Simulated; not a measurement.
A vibration from a frozen displacement in ScAl

These are results of an electronic-structure code, DFT PBEsol, scalar-relativistic, plane waves, PAW, not measurements. Cutoff 420 eV, Γ-centred 14×14×14 k-points, Gaussian smearing of 0.15 eV. No spin polarisation. Energies are free energies at this smearing, counted from the undisturbed cell; pressure is positive in compression.

Reference structure (as given, not relaxed at this level; it stands at -1.8 GPa, and it needn't be the usual structure):

```
CELL_PARAMETERS angstrom
3.37035 0.00000 0.00000
0.00000 3.37035 0.00000
0.00000 0.00000 3.37035
ATOMIC_POSITIONS crystal
Sc 0.50000 0.50000 0.50000
Al 0.00000 0.00000 0.00000
```

Every Sc atom is moved by x along the Cartesian unit vector (-0.577, -0.577, -0.577); the cell and all other atoms stay fixed. The cell's volume is 38.28 Å³; the moved atoms weigh 44.956 u together and the others 26.982 u. Some rows repeat others by symmetry and weren't run.

```
  x (Å)  ΔE (meV/cell) total force on the moved atoms along the move (eV/Å) pressure (GPa)
-0.2000          99.34                                                1.0169         -0.6994
-0.1750          75.63                                                0.8801         -0.9522
-0.1500          55.30                                                0.7472         -1.1708
-0.1250          38.24                                                0.6176         -1.3554
-0.1000          24.39                                                0.4909         -1.5061
-0.0750          13.69                                                0.3662         -1.6232
-0.0500           6.07                                                0.2432         -1.7067
-0.0250           1.52                                                0.1212         -1.7565
 0.0000           0.00                                                0.0000         -1.7732
 0.0250           1.52                                               -0.1212         -1.7565
 0.0500           6.07                                               -0.2432         -1.7067
 0.0750          13.69                                               -0.3662         -1.6232
 0.1000          24.39                                               -0.4909         -1.5061
 0.1250          38.24                                               -0.6176         -1.3554
 0.1500          55.30                                               -0.7472         -1.1708
 0.1750          75.63                                               -0.8801         -0.9522
 0.2000          99.34                                               -1.0169         -0.6994
```

Question: What frequency belongs to this motion?

Answer: The force constant is k = −dF/dx = 4.850 eV/Å², from the parabola through x = -0.0250, 0 and 0.0250. In every cell the moved atoms swing against the rest, so the mass is μ = m₁m₂/(m₁ + m₂) = 16.862 u, and ν̃ = 521.5 cm⁻¹ × √(|k|/μ) = 280 cm⁻¹, at this cell's pressure of -1.8 GPa. To first order in x, and within 1 %, the force on every atom lies along the move and, within each of the two groups, in proportion to the atom's mass, so this is itself a mode at the zone centre of this cell.

Question: How far does the harmonic law reach?

Answer: At x = -0.200 Å, kx²/2 = 96.99 meV against the computed 99.34 meV (+2.4 %): the well is still close to harmonic there.

Question: The pressure changes with x². What does that say about the frequency under compression?

Answer: With E = k(V)x²/2, k ∝ V^(−2γ) and x scaling with the cell as V^(1/3), P − P0 = −∂E/∂V = (2γ − 2/3) ΔE/V. At x = 0.0500 Å, V(P − P0) = 38.28 × 0.06651 / 160.2 eV = 15.89 meV and ΔE = 6.07 meV, so γ = 1/3 + V(P − P0)/(2ΔE) = 1.64. This is the Grüneisen parameter of the motion under uniform scaling of the cell: shrinking the cell evenly by 1 % in volume raises the frequency by about 1.64 %.

In a metal these slopes depend on the k mesh and the smearing.

The Sc sublattice sits in a single, nearly parabolic well against Al, so this structure shows no tendency to off-centre along the direction sampled. Because both sites have cubic symmetry, the 280 cm⁻¹ belongs to a threefold degenerate optical mode, and the harmonic force constant is the same in every direction. Metallic screening removes the long-range field that would split such a mode in an ionic crystal.

Inversion symmetry forbids a cubic term, and the slight stiffening at large x is a positive quartic contribution. It probably reflects the steep short-range repulsion as Sc approaches one Al neighbour along the body diagonal, which outweighs the softening on the opposite side. The same repulsion plausibly explains the positive Grüneisen parameter: shorter Sc–Al contacts make the restoring force stiffer, and exciting the mode pushes the cell to expand. Since the reference cell is under tension, relaxing its volume should raise the frequency slightly. A stable zone-centre mode doesn't exclude soft phonons at other wavevectors or an elastic instability.

Timing: 9 of the runs behind this (PBEsol single point; inputs of 2 atoms) took 8.2 to 27 s of wall time each (median 19 s), on one thread of Intel Xeon at 2.5 GHz (Skylake/Cascade Lake). Launch command: `dft run input.yaml --threads 1 --pin off --max-ram 2560MiB --backend cpu --events-out ev --progress --plain --runs-dir out`. The hosts were shared, and the program was a development build.
